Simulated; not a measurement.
Crystal: ThH2.

```
Th H
1.0
    -2.05000    2.05000    2.51500
     2.05000   -2.05000    2.51500
     2.05000    2.05000   -2.51500
Th H
1 2
Cartesian
  0.0000 0.0000 0.0000
  2.0500 0.0000 1.2575
  0.0000 2.0500 1.2575
```

```yaml
Program: an electronic-structure code
Task: single point
Functional: PBE
Potentials_or_basis: built-in PAW
Cutoff: "420 eV (not typed: the program's choice for these potentials)"
k_mesh: 9 × 9 × 9
Occupations: fermi-dirac, width 0.05 eV
Spin: no spin polarisation
```

On this cell: pressure -3.3 GPa; largest force under 0.003 eV/Å; band gap on the k mesh none (metal or under the smearing width).

The same run follows on a disturbed copy (atoms moved at random, drawn with an rms of 0.05 Å):

```
Th H
1.0
    -2.05000    2.05000    2.51500
     2.05000   -2.05000    2.51500
     2.05000    2.05000   -2.51500
Th H
1 2
Direct
  0.99535 0.99818 0.99911
  0.24959 0.75115 0.50348
  0.74608 0.25644 0.49273
```

What changes?

The energy (extrapolated to zero smearing) moves by +1.3 meV/atom; pressure -3.3 GPa; largest force 0.142 eV/Å; band gap on the k mesh none (metal or under the smearing width).

Forces in eV/Å, atoms in the order of the input:
```
Th   0.025 -0.038  0.123
H   -0.019 -0.043 -0.007
H   -0.006  0.081 -0.116
```

Stress tensor (GPa, compression positive):
```
-2.98  0.00 -0.05
 0.00 -3.66  0.46
-0.05  0.46 -3.22
```

Caveats: spin-orbit coupling is left out, which moves the levels of the heavy elements.

Run times: of two timed runs behind this (PBE single point; inputs of 3 atoms), the shorter took 1.6 s of wall time and the longer 7.7 s, on 2 threads of Arm Neoverse V1. Launch command: `dft run input.yaml --threads 2 --pin off --max-ram 5120MiB --backend cpu --events-out ev --progress --plain --runs-dir out`. The hosts were shared, and the program was a development build.
